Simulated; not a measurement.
The system is KMnF3.

```
CELL_PARAMETERS angstrom
4.18930 0.00000 0.00000
0.00000 4.18930 0.00000
0.00000 0.00000 4.18930
ATOMIC_POSITIONS crystal
Mn 0.00000 0.00000 0.00000
K 0.50000 0.50000 0.50000
F 0.00000 0.00000 0.50000
F 0.00000 0.50000 0.00000
F 0.50000 0.00000 0.00000
```

Base run:

- Program: an electronic-structure code
- Functional: PBEsol
- Potentials or basis: built-in PAW
- Cutoff: 420 eV (not typed: the program's choice for these potentials)
- k mesh: 5 × 5 × 5
- Occupations: fermi-dirac, width 0.05 eV
- Spin: collinear spin, ferromagnetic start
- Starting moments: [8.0, 0.0, 0.0, 0.0, 0.0] μB
- Fixed moment: 8 μB

Its results: pressure 24.1 GPa; site moments Mn +4.23; K +0.16; F +0.62 μB.

Problem. The run is repeated on the same cell with these changes: fixed moment from 8 μB to 3 μB; moments at the start from [8.0, 0.0, 0.0, 0.0, 0.0] to [3.0, 0.0, 0.0, 0.0, 0.0]. What comes out?

Solution. Pressure -7.9 GPa; site moments Mn +2.58; K -0.00; F +0.02 μB.

Caveats: the total moment is fixed, so each spin has its own Fermi level; a cell with one magnetic atom can't hold antiferromagnetic order, which such compounds often take; the PAW data sets come from PBE, with cores solved anew for the run's functional, which leaves a small shift of forces and pressure; the thresholds are loose for stress.

Timing: of two timed runs behind this (PBEsol single point; inputs of 5 atoms), the shorter took 5 s of wall time and the longer 7.9 s, on one thread of Intel Xeon at 2.3 GHz. Launch command: `dft run input.yaml --threads 1 --pin off --max-ram 3584MiB --backend cpu --events-out ev --progress --plain --runs-dir out`. The hosts were shared with other jobs. The program was a development build.
